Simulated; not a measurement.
**CoTe2 (P-3m1): which magnetic order lies lowest**

Which of a few magnetic orders of CoTe2 (P-3m1) is lowest at one geometry?

Program: an electronic-structure code. Level of theory: DFT PBE, scalar-relativistic, plane waves, PAW. These are calculated values, not measurements.

The runs add the D3(BJ) dispersion term to the functional named.

**1. The system as given**

The structure is trigonal, space group P-3m1 (No. 164). The conventional cell has a = 3.737 Å, b = 3.737 Å, c = 5.348 Å, α = 90.00°, β = 90.00°, γ = 120.00°. Co (site symmetry -3m) has 6 Te at 2.53 Å as nearest neighbours. Around Te (site symmetry 3m) lie 3 Co at 2.53 Å.

Coordinates:

```cif
data_structure
_symmetry_space_group_name_H-M 'P 1'
_symmetry_Int_Tables_number 1
_cell_length_a 3.7375
_cell_length_b 3.7375
_cell_length_c 5.3477
_cell_angle_alpha 90.000
_cell_angle_beta 90.000
_cell_angle_gamma 120.000
_cell_volume 64.69
loop_
_atom_site_label
_atom_site_type_symbol
_atom_site_fract_x
_atom_site_fract_y
_atom_site_fract_z
_atom_site_occupancy
Co1 Co 0.00000 0.00000 0.00000 1
Te1 Te 0.66667 0.33333 0.75247 1
Te2 Te 0.33333 0.66667 0.24753 1
```

This cell comes from an earlier session at PBE: 21.564 Å³/atom at 0.00 GPa, on a 10×10×6 mesh.

**2. Ferromagnetic, larger cell**

Input file input.yaml:

```yaml
crystal:
  lattice:
    - [3.73747005, 0.0, 0.0]
    - [-1.868735025, 3.2367440092, 0.0]
    - [0.0, 0.0, 10.6953075521]
  atoms:
    - { symbol: Co, position: [0.0, 0.0, 0.0], spin: 5.0 }
    - { symbol: Te, position: [0.6666666667, 0.3333333333, 0.3762328418] }
    - { symbol: Te, position: [0.3333333333, 0.6666666667, 0.1237671582] }
    - { symbol: Co, position: [0.0, 0.0, 0.5], spin: 5.0 }
    - { symbol: Te, position: [0.6666666667, 0.3333333333, 0.8762328418] }
    - { symbol: Te, position: [0.3333333333, 0.6666666667, 0.6237671582] }
basis:
  ecutwfc: 420
  ecutrho_ratio: 4
kpoints:
  mp_grid: { grid: [8, 8, 4] }
hamiltonian:
  xc: pbe
  dispersion: d3bj
scf:
  occupations: { method: gaussian, width: 0.05 }
  lower_state_search: "off"
output:
  forces: true
  stress: true
  eigenvalues: true
  populations: true
magnetization:
  spin_polarized: true
```

On the command line:

```
> dft run input.yaml --threads 2 --pin off --max-ram 5120MiB --backend cpu --events-out ev --progress --plain --runs-dir out
```

The program printed, shortened:

```text
Warning: RAYON_NUM_THREADS=2 ignored (pool sized by the plan → 2); use --threads N
[...]
Pseudopotentials: kind: paw
Pseudopotential: Co, paw, valence charge 17, recommended cutoff 420 eV (normal), Co.paw
Pseudopotential: Te, paw, valence charge 16, recommended cutoff 420 eV (normal), Te.paw
Functional definition: PBE
[...]
Crystal: 6 atoms, lattice volume = 129.384 Å³
Basis set: ecut = 420 eV, 2519 PW (Γ), exchange–correlation on 50×50×144 points (8 copies of the dense FFT grid, shifted against one another)
Bands: 65, of which v1, the nominal top of the filled ones, is band 49 counted from 1 (48 counted from 0)
Symmetry: 24 space group operations
Space group: P-3m1 (ITA 164), of the structure as read, at distance tolerance 5.1e-5 Å
Magnetic group: BNS 164.85 (UNI 1315), of the structure as read, at distance tolerance 5.1e-5 Å
k-points: 35 of 256
[...]
Starting moments: Σ|m| = 10 μB on 2 of 6 sites
[...]
SCF iter   1: F=—  HF=-38172.971075 eV  |F-HF|=—  |Δ(HF+E_count)|=         —  Δρ=2.78e-1 (↑1.31e-1 ↓2.78e-1)  dr2=3.62e1  dr2_m=4.89e1  M=1.583 μB ∫|m|=2.631 μB  β_m=0.30  ethr=3.10e-3  ⟨swp⟩=7.7  Hψ=18610  notcnv=0  defer=25
[...]
spin=Collinear: Kerker preconditioning applied to the charge; magnetization (m = ρ↑ − ρ↓) channel mixes plain (no charge-response kernel on spin).
[...]
spin-set hold released at iteration 10 (site moments contracting): the magnetisation degrees of freedom join the quasi-Newton model from the next iteration; the mixer history was flushed
[...]
WARN: the starting moments were not kept: the SCF closed with an absolute magnetisation of 8.0e-6 μB, where they sum to 10 μB in size (2 sites). That is at most 0.1 of that sum. Measured as dr2_m measures the in/out step, that magnetisation stands 1.6e-11 eV from none, at or under the [...]
SCF converged after 23 iterations
an eigenvalue changed by more than its tolerance at an iteration that met the thresholds in force, so the SCF went on 1 time: the last check found none over its tolerance
Magnetization: 0.0000 μB (49.0000 up, 49.0000 down)
Absolute magnetization: 0.0000 μB (∫|ρ↑−ρ↓|, with the PAW one-centre terms)
Spin contamination: 0.0000 ħ² per cell (⟨S²⟩ above its minimum at these occupations)
Per-site moments (μB) at R_I (Å): [(1.4322376653722688e-6, 1.0442429804377107), (1.7824797634751164e-7, 1.044242980437711), (1.7824797647076637e-7, 1.0442429804377111), (1.4322376653722682e-6, 1.044242980437711), (1.782479763475115e-7, 1.0442429804377107), (1.782479764707665e-7, [...]
Free energy (F): -38176.150206 eV
[...]
E sigma→0 (E₀):  -38176.148661 eV
Entropy (-TS):   -0.003090 eV (-0.515 meV/atom)
Fermi energy:    13.075130 eV
[...]
--- Forces (eV/Å), atoms counted from 1 ---
  atom   1  Co     0.00000000     0.00000000     0.00000000
  atom   2  Te     0.00000000    -0.00000000     0.02153208
  atom   3  Te    -0.00000000     0.00000000    -0.02153208
  atom   4  Co     0.00000000     0.00000000     0.00000000
  atom   5  Te     0.00000000    -0.00000000     0.02153208
  atom   6  Te     0.00000000     0.00000000    -0.02153208
[...]
--- Stress (GPa, compression-positive) ---
        0.032876      -0.000000      -0.000000
       -0.000000       0.032876       0.000000
        0.000000       0.000000      -0.075605
  P = ⅓ Tr σ = -0.0033 GPa (-0.033 kbar)
--- Band table (eV; the first three rows and the last of 70) ---
[...]
--- Löwdin populations: 6 sites ---
  site symbol       q [e]    m [muB]
     0     Co     16.7474     0.0000
     1     Te     15.9667    -0.0000
     2     Te     15.9667    -0.0000
     3     Co     16.7474     0.0000
     4     Te     15.9667    -0.0000
     5     Te     15.9667    -0.0000
  spilling = 0.006517 (of n_electrons = 98.000000)
```

Wall time 39 s (2 threads of Arm Neoverse V2, shared host); peak memory 0.67 GiB.

Result: volume 21.564 Å³/atom, pressure 0.00 GPa, metallic, no moment left.

**3. Antiferromagnetic, propagation vector (0, 0, 1/2)**

input.yaml: that of step 2 with these lines changed.

```diff
@@ -9,3 +9,3 @@
     - { symbol: Te, position: [0.3333333333, 0.6666666667, 0.1237671582] }
-    - { symbol: Co, position: [0.0, 0.0, 0.5], spin: 5.0 }
+    - { symbol: Co, position: [0.0, 0.0, 0.5], spin: -5.0 }
     - { symbol: Te, position: [0.6666666667, 0.3333333333, 0.8762328418] }
```

On the command line:

```
> dft run input.yaml --threads 2 --pin off --max-ram 5120MiB --backend cpu --events-out ev --progress --plain --runs-dir out
```

The program printed, shortened:

```text
Warning: RAYON_NUM_THREADS=2 ignored (pool sized by the plan → 2); use --threads N
[...]
[... 4 set-up lines as earlier in the session ...]
[...]
Crystal: 6 atoms, lattice volume = 129.384 Å³
Basis set: ecut = 420 eV, 2519 PW (Γ), exchange–correlation on 50×50×144 points (8 copies of the dense FFT grid, shifted against one another)
Bands: 65, of which v1, the nominal top of the filled ones, is band 49 counted from 1 (48 counted from 0)
Symmetry: 12 space group operations
[... 1 set-up line as earlier in the session ...]
Magnetic group: BNS 164.90 (UNI 1320), of the structure as read, at distance tolerance 5.1e-5 Å
k-points: 35 of 256
[...]
Starting moments: Σ|m| = 10 μB on 2 of 6 sites
Starting magnetic order: antiferromagnet; a translation exchanges its spin sublattices: spin-degenerate at every k-point
[...]
WARN: the starting moments were not kept: the SCF closed with an absolute magnetisation of 2.3e-5 μB, where they sum to 10 μB in size (2 sites). That is at most 0.1 of that sum. Measured as dr2_m measures the in/out step, that magnetisation stands 1.5e-10 eV from none, at or under the [...]
Free energy (F): -38176.150206 eV
[...]
E sigma→0 (E₀):  -38176.148661 eV
Entropy (-TS):   -0.003090 eV (-0.515 meV/atom)
Fermi energy:    13.075104 eV
[...]
--- Forces (eV/Å), atoms counted from 1 ---
  atom   1  Co    -0.00000000     0.00000000     0.00000000
  atom   2  Te    -0.00000000    -0.00000000     0.02155086
  atom   3  Te    -0.00000000     0.00000000    -0.02155086
  atom   4  Co     0.00000000     0.00000000     0.00000000
  atom   5  Te     0.00000000    -0.00000000     0.02155086
  atom   6  Te    -0.00000000     0.00000000    -0.02155086
[...]
--- Stress (GPa, compression-positive) ---
        0.032899      -0.000000       0.000000
       -0.000000       0.032899       0.000000
       -0.000000       0.000000      -0.075729
  P = ⅓ Tr σ = -0.0033 GPa (-0.033 kbar)
--- Band table (eV; the first three rows and the last of 70) ---
[...]
--- Löwdin populations: 6 sites ---
  site symbol       q [e]    m [muB]
     0     Co     16.7474    -0.0000
     1     Te     15.9666    -0.0000
     2     Te     15.9666     0.0000
     3     Co     16.7474     0.0000
     4     Te     15.9666     0.0000
     5     Te     15.9666    -0.0000
  spilling = 0.006517 (of n_electrons = 98.000000)
```

Wall time 17 s (2 threads of Arm Neoverse V2, shared host); peak memory 0.65 GiB.

In short: volume 21.564 Å³/atom, pressure 0.00 GPa, a metal on this mesh, no moment left.

In this order, neighbours among magnetic atoms: 6 of 6 parallel, 0 of 2 parallel (shell by shell, nearest first).

**4. Ferromagnetic, larger cell**

Input file input.yaml:

```yaml
crystal:
  lattice:
    - [-3.73747005, 0.0, 0.0]
    - [0.0, 0.0, -5.347653776]
    - [0.0, -6.4734880184, 0.0]
  atoms:
    - { symbol: Co, position: [0.0, 0.0, 0.0], spin: 5.0 }
    - { symbol: Te, position: [-0.5, -0.7524656836, -0.1666666667] }
    - { symbol: Te, position: [0.0, -0.2475343164, -0.3333333333] }
    - { symbol: Co, position: [0.5, 0.0, 0.5], spin: 5.0 }
    - { symbol: Te, position: [0.0, -0.7524656836, 0.3333333333] }
    - { symbol: Te, position: [0.5, -0.2475343164, 0.1666666667] }
basis:
  ecutwfc: 420
  ecutrho_ratio: 4
kpoints:
  mp_grid: { grid: [8, 6, 4] }
hamiltonian:
  xc: pbe
  dispersion: d3bj
scf:
  occupations: { method: gaussian, width: 0.05 }
  lower_state_search: "off"
output:
  forces: true
  stress: true
  eigenvalues: true
  populations: true
magnetization:
  spin_polarized: true
```

On the command line:

```
> dft run input.yaml --threads 2 --pin off --max-ram 5120MiB --backend cpu --events-out ev --progress --plain --runs-dir out
```

The program printed, shortened:

```text
Warning: RAYON_NUM_THREADS=2 ignored (pool sized by the plan → 2); use --threads N
[...]
[... 4 set-up lines as earlier in the session ...]
[...]
Crystal: 6 atoms, lattice volume = 129.384 Å³
Basis set: ecut = 420 eV, 2541 PW (Γ), exchange–correlation on 50×72×90 points (8 copies of the dense FFT grid, shifted against one another)
Bands: 65, of which v1, the nominal top of the filled ones, is band 49 counted from 1 (48 counted from 0)
Symmetry: 8 space group operations
[... 1 set-up line as earlier in the session ...]
Magnetic group: BNS 164.85 (UNI 1315), of the structure as read, at distance tolerance 5.1e-5 Å
k-points: 70 of 192
[...]
Starting moments: Σ|m| = 10 μB on 2 of 6 sites
[...]
WARN: the starting moments were not kept: the SCF closed with an absolute magnetisation of 1.9e-5 μB, where they sum to 10 μB in size (2 sites). That is at most 0.1 of that sum. Measured as dr2_m measures the in/out step, that magnetisation stands 8.6e-11 eV from none, at or under the [...]
Free energy (F): -38176.146627 eV
[...]
E sigma→0 (E₀):  -38176.144729 eV
Entropy (-TS):   -0.003796 eV (-0.633 meV/atom)
Fermi energy:    13.072076 eV
[...]
--- Forces (eV/Å), atoms counted from 1 ---
  atom   1  Co     0.00000000     0.00000000     0.00000000
  atom   2  Te     0.00000000    -0.00818309     0.00414011
  atom   3  Te    -0.00000000     0.00818309    -0.00414011
  atom   4  Co     0.00000000    -0.00000000     0.00000000
  atom   5  Te     0.00000000    -0.00818309     0.00414011
  atom   6  Te    -0.00000000     0.00818309    -0.00414011
[...]
--- Stress (GPa, compression-positive) ---
       -0.045540      -0.000000      -0.000000
       -0.000000       0.092239      -0.083583
       -0.000000      -0.083583      -0.055291
  P = ⅓ Tr σ = -0.0029 GPa (-0.029 kbar)
--- Band table (eV; the first three rows and the last of 140) ---
[...]
--- Löwdin populations: 6 sites ---
  site symbol       q [e]    m [muB]
     0     Co     16.7470    -0.0000
     1     Te     15.9668     0.0000
     2     Te     15.9668     0.0000
     3     Co     16.7470    -0.0000
     4     Te     15.9668     0.0000
     5     Te     15.9668     0.0000
  spilling = 0.006516 (of n_electrons = 98.000000)
```

Run time: 78 s. Hardware: 2 threads of Arm Neoverse V2, shared host; peak memory 0.94 GiB.

Result: volume 21.564 Å³/atom, pressure 0.00 GPa, a metal on this mesh, no moment left.

**5. Antiferromagnetic, propagation vector (0, 1/2, 0)**

input.yaml: that of step 4 with these lines changed.

```diff
@@ -9,3 +9,3 @@
     - { symbol: Te, position: [0.0, -0.2475343164, -0.3333333333] }
-    - { symbol: Co, position: [0.5, 0.0, 0.5], spin: 5.0 }
+    - { symbol: Co, position: [0.5, 0.0, 0.5], spin: -5.0 }
     - { symbol: Te, position: [0.0, -0.7524656836, 0.3333333333] }
```

On the command line:

```
> dft run input.yaml --threads 2 --pin off --max-ram 5120MiB --backend cpu --events-out ev --progress --plain --runs-dir out
```

The program printed, shortened:

```text
Warning: RAYON_NUM_THREADS=2 ignored (pool sized by the plan → 2); use --threads N
[...]
[... 4 set-up lines as earlier in the session ...]
[...]
Crystal: 6 atoms, lattice volume = 129.384 Å³
Basis set: ecut = 420 eV, 2541 PW (Γ), exchange–correlation on 50×72×90 points (8 copies of the dense FFT grid, shifted against one another)
Bands: 65, of which v1, the nominal top of the filled ones, is band 49 counted from 1 (48 counted from 0)
Symmetry: 4 space group operations
Space group: P2/m (ITA 10), of the structure as read, at distance tolerance 5.1e-5 Å
Magnetic group: BNS 10.49 (UNI 56), of the structure as read, at distance tolerance 5.1e-5 Å
k-points: 70 of 192
[...]
Starting moments: Σ|m| = 10 μB on 2 of 6 sites
Starting magnetic order: antiferromagnet; a translation exchanges its spin sublattices: spin-degenerate at every k-point
[...]
WARN: the starting moments were not kept: the SCF closed with an absolute magnetisation of 8.7e-6 μB, where they sum to 10 μB in size (2 sites). That is at most 0.1 of that sum. Measured as dr2_m measures the in/out step, that magnetisation stands 9.0e-12 eV from none, at or under the [...]
Free energy (F): -38176.146627 eV
[...]
E sigma→0 (E₀):  -38176.144729 eV
Entropy (-TS):   -0.003796 eV (-0.633 meV/atom)
Fermi energy:    13.072081 eV
[...]
--- Forces (eV/Å), atoms counted from 1 ---
  atom   1  Co     0.00000000     0.00000000     0.00000000
  atom   2  Te     0.00000000    -0.00818831     0.00413681
  atom   3  Te     0.00000000     0.00818001    -0.00412541
  atom   4  Co     0.00000000     0.00000000     0.00000000
  atom   5  Te     0.00000000    -0.00818001     0.00412541
  atom   6  Te     0.00000000     0.00818831    -0.00413681
[...]
--- Stress (GPa, compression-positive) ---
       -0.045552      -0.000000      -0.000000
       -0.000000       0.092209      -0.083579
       -0.000000      -0.083578      -0.055237
  P = ⅓ Tr σ = -0.0029 GPa (-0.029 kbar)
--- Band table (eV; the first three rows and the last of 140) ---
[...]
--- Löwdin populations: 6 sites ---
  site symbol       q [e]    m [muB]
     0     Co     16.7471    -0.0000
     1     Te     15.9668     0.0000
     2     Te     15.9668    -0.0000
     3     Co     16.7470     0.0000
     4     Te     15.9668    -0.0000
     5     Te     15.9668     0.0000
  spilling = 0.006516 (of n_electrons = 98.000000)
```

Run time: 77 s. Hardware: 2 threads of Arm Neoverse V2, shared host; peak memory 0.96 GiB.

Read off: volume 21.564 Å³/atom, pressure 0.00 GPa, no gap, no moment left.

In this order, neighbours among magnetic atoms: 2 of 6 parallel, 2 of 2 parallel (shell by shell, nearest first).

**6. Ferromagnetic, larger cell**

Input file input.yaml:

```yaml
crystal:
  lattice:
    - [-1.868735025, 3.2367440092, 5.347653776]
    - [1.868735025, -3.2367440092, 5.347653776]
    - [1.868735025, 3.2367440092, -5.347653776]
  atoms:
    - { symbol: Co, position: [0.0, 0.0, 0.0], spin: 5.0 }
    - { symbol: Te, position: [0.5428995084, 0.8762328418, 0.6666666667] }
    - { symbol: Te, position: [0.4571004916, 0.1237671582, 0.3333333333] }
    - { symbol: Co, position: [0.5, 0.5, 0.0], spin: 5.0 }
    - { symbol: Te, position: [1.0428995084, 1.3762328418, 0.6666666667] }
    - { symbol: Te, position: [0.9571004916, 0.6237671582, 0.3333333333] }
basis:
  ecutwfc: 420
  ecutrho_ratio: 4
kpoints:
  mp_grid: { grid: [8, 8, 8] }
hamiltonian:
  xc: pbe
  dispersion: d3bj
scf:
  occupations: { method: gaussian, width: 0.05 }
  lower_state_search: "off"
output:
  forces: true
  stress: true
  eigenvalues: true
  populations: true
magnetization:
  spin_polarized: true
```

On the command line:

```
> dft run input.yaml --threads 2 --pin off --max-ram 5120MiB --backend cpu --events-out ev --progress --plain --runs-dir out
```

The program printed, shortened:

```text
Warning: RAYON_NUM_THREADS=2 ignored (pool sized by the plan → 2); use --threads N
[...]
[... 4 set-up lines as earlier in the session ...]
[...]
Crystal: 6 atoms, lattice volume = 129.384 Å³
Basis set: ecut = 420 eV, 2501 PW (Γ), exchange–correlation on 90×90×90 points (8 copies of the dense FFT grid, shifted against one another)
Bands: 65, of which v1, the nominal top of the filled ones, is band 49 counted from 1 (48 counted from 0)
[... 2 set-up lines as earlier in the session ...]
Magnetic group: BNS 164.85 (UNI 1315), of the structure as read, at distance tolerance 5.1e-5 Å
k-points: 150 of 512
[...]
Starting moments: Σ|m| = 10 μB on 2 of 6 sites
[...]
WARN: the starting moments were not kept: the SCF closed with an absolute magnetisation of 9.9e-6 μB, where they sum to 10 μB in size (2 sites). That is at most 0.1 of that sum. Measured as dr2_m measures the in/out step, that magnetisation stands 5.0e-11 eV from none, at or under the [...]
Free energy (F): -38176.146193 eV
[...]
E sigma→0 (E₀):  -38176.144261 eV
Entropy (-TS):   -0.003863 eV (-0.644 meV/atom)
Fermi energy:    13.069981 eV
[...]
--- Forces (eV/Å), atoms counted from 1 ---
  atom   1  Co    -0.00000000     0.00000000     0.00000000
  atom   2  Te     0.00000000    -0.00751834     0.00774598
  atom   3  Te     0.00000000     0.00751834    -0.00774598
  atom   4  Co     0.00000000     0.00000000    -0.00000000
  atom   5  Te     0.00000000    -0.00751834     0.00774598
  atom   6  Te     0.00000000     0.00751834    -0.00774598
[...]
--- Stress (GPa, compression-positive) ---
        0.093101      -0.000000      -0.000000
       -0.000000       0.011549      -0.019464
       -0.000000      -0.019464      -0.079190
  P = ⅓ Tr σ = 0.0085 GPa (0.085 kbar)
--- Band table (eV; the first three rows and the last of 300) ---
[...]
--- Löwdin populations: 6 sites ---
  site symbol       q [e]    m [muB]
     0     Co     16.7477    -0.0000
     1     Te     15.9665     0.0000
     2     Te     15.9665     0.0000
     3     Co     16.7477    -0.0000
     4     Te     15.9665     0.0000
     5     Te     15.9665     0.0000
  spilling = 0.006515 (of n_electrons = 98.000000)
```

Run time: 2.2 min. Hardware: 2 threads of Arm Neoverse V2, shared host; peak memory 1.6 GiB.

Read off: volume 21.564 Å³/atom, pressure 0.01 GPa, no gap, no moment left.

**7. Antiferromagnetic, propagation vector (0, 1/2, 1/2)**

input.yaml: that of step 6 with these lines changed.

```diff
@@ -9,3 +9,3 @@
     - { symbol: Te, position: [0.4571004916, 0.1237671582, 0.3333333333] }
-    - { symbol: Co, position: [0.5, 0.5, 0.0], spin: 5.0 }
+    - { symbol: Co, position: [0.5, 0.5, 0.0], spin: -5.0 }
     - { symbol: Te, position: [1.0428995084, 1.3762328418, 0.6666666667] }
```

On the command line:

```
> dft run input.yaml --threads 2 --pin off --max-ram 5120MiB --backend cpu --events-out ev --progress --plain --runs-dir out
```

The program printed, shortened:

```text
Warning: RAYON_NUM_THREADS=2 ignored (pool sized by the plan → 2); use --threads N
[...]
[... 4 set-up lines as earlier in the session ...]
[...]
Crystal: 6 atoms, lattice volume = 129.384 Å³
Basis set: ecut = 420 eV, 2501 PW (Γ), exchange–correlation on 90×90×90 points (8 copies of the dense FFT grid, shifted against one another)
Bands: 65, of which v1, the nominal top of the filled ones, is band 49 counted from 1 (48 counted from 0)
[... 1 set-up line as earlier in the session ...]
Space group: C2/m (ITA 12), of the structure as read, at distance tolerance 5.1e-5 Å
Magnetic group: BNS 12.63 (UNI 70), of the structure as read, at distance tolerance 5.1e-5 Å
k-points: 150 of 512
[...]
Starting moments: Σ|m| = 10 μB on 2 of 6 sites
Starting magnetic order: antiferromagnet; a translation exchanges its spin sublattices: spin-degenerate at every k-point
[...]
WARN: the starting moments were not kept: the SCF closed with an absolute magnetisation of 5.3e-6 μB, where they sum to 10 μB in size (2 sites). That is at most 0.1 of that sum. Measured as dr2_m measures the in/out step, that magnetisation stands 1.0e-11 eV from none, at or under the [...]
Free energy (F): -38176.146193 eV
[...]
E sigma→0 (E₀):  -38176.144262 eV
Entropy (-TS):   -0.003863 eV (-0.644 meV/atom)
Fermi energy:    13.069970 eV
[...]
--- Forces (eV/Å), atoms counted from 1 ---
  atom   1  Co     0.00000000    -0.00000000     0.00000000
  atom   2  Te     0.00000000    -0.00751942     0.00775650
  atom   3  Te     0.00000000     0.00751942    -0.00775650
  atom   4  Co     0.00000000     0.00000000     0.00000000
  atom   5  Te     0.00000000    -0.00751641     0.00775443
  atom   6  Te     0.00000000     0.00751641    -0.00775443
[...]
--- Stress (GPa, compression-positive) ---
        0.093094      -0.000000      -0.000000
       -0.000000       0.011566      -0.019452
       -0.000000      -0.019452      -0.079241
  P = ⅓ Tr σ = 0.0085 GPa (0.085 kbar)
--- Band table (eV; the first three rows and the last of 300) ---
[...]
--- Löwdin populations: 6 sites ---
  site symbol       q [e]    m [muB]
     0     Co     16.7477     0.0000
     1     Te     15.9665    -0.0000
     2     Te     15.9665    -0.0000
     3     Co     16.7477    -0.0000
     4     Te     15.9665     0.0000
     5     Te     15.9665     0.0000
  spilling = 0.006515 (of n_electrons = 98.000000)
```

Wall time 3 min (2 threads of Arm Neoverse V2, shared host); peak memory 1.6 GiB.

Read off: volume 21.564 Å³/atom, pressure 0.01 GPa, metallic, no moment left.

In this order, neighbours among magnetic atoms: 2 of 6 parallel, 0 of 2 parallel (shell by shell, nearest first).

[end of part 1 of 2]
